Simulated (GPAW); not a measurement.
The system is GaN.

```xyz
4
Lattice="3.1800 0.0000 0.0000 -1.5900 2.7540 0.0000 0.0000 0.0000 5.1660" Properties=species:S:1:pos:R:3 pbc="T T T"
Ga    1.5900    0.9180    2.5830
Ga    0.0000    1.8360    0.0000
N     1.5900    0.9180    4.5203
N     0.0000    1.8360    1.9373
```

* Program: GPAW 26.7.0
* Task: relaxation of cell and atoms
* Functional: BP86
* Dispersion: D3(BJ)
* Potentials or basis: PAW data sets generated in the run's folder for this functional
* Cutoff: 800 eV
* Basis: pw
* k mesh: 7 × 7 × 4
* Occupations: fermi-dirac, width 0.05 eV
* Spin: no spin polarisation

At the start: pressure 6.8 GPa; volume 11.31 Å³/atom.

Problem. Where does the relaxation end?

Solution. Over 5 steps the energy falls by 9.3 meV/atom and the volume is 11.67 Å³/atom (+3.2 %); space group P6_3mc (No. 186, to 0.05 Å).

Step by step:
```csv
step,energy change (eV),largest force (eV/Å),pressure (GPa),volume (Å³)
1,0.0000,0.1770,6.82,45.24
2,-0.0116,0.0823,5.61,45.48
3,-0.0341,0.1138,1.25,46.39
4,-0.0361,0.0877,0.42,46.58
5,-0.0371,0.0265,-0.07,46.69
```

Final structure:
```
Ga N
1.0
     3.21175    0.00000    0.00000
    -1.60588    2.78146    0.00000
     0.00000    0.00000    5.22628
Ga N
2 2
Direct
  0.66667 0.33333 0.49892
  0.33333 0.66667 0.99892
  0.66667 0.33333 0.87609
  0.33333 0.66667 0.37608
```

Caveat: the data sets keep Ga 3d, Li 1s and Be 1s frozen, and some such compounds lay over 1.5 % in volume off other programs; the real-space grid changes only in steps as the cell moves.

The BP86+D3(BJ) cell relaxation behind this (4 atoms in its input) took 35 s on one thread of AMD EPYC 9R45 (Zen 5). The host was shared, so the time is rough.
